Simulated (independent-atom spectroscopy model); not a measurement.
# Microprobe k-ratios of ZrSiS

Material: ZrSiS, density 4.943 g/cm³ (from a cell in the Crystallography Open Database). Simulated microprobe data: single-scattering Monte Carlo (8000 tracks, Dirac elastic cross sections, Joy-Luo stopping), k-ratios against notional pure-element standards, absorption on the way out, no fluorescence or Coster-Kronig feeding. H to Be give no line.

Beam 10 keV at normal incidence, take-off angle 40°.

| line | mass share (%) | k-ratio | k / mass fraction | escaping fraction | mean depth (nm) |
| --- | --- | --- | --- | --- | --- |
| Zr Lα | 60.3 | 0.530 | 0.88 | 0.88 | 170 |
| Si Kα | 18.6 | 0.200 | 1.08 | 0.89 | 170 |
| S Kα | 21.2 | 0.193 | 0.91 | 0.77 | 160 |

Run: 0.55 s of CPU time on 1 thread of Intel(R) Xeon(R) Processor @ 2.60GHz (shared host), peak memory 0.87 GiB. The time includes the standards where they had not yet been cached.
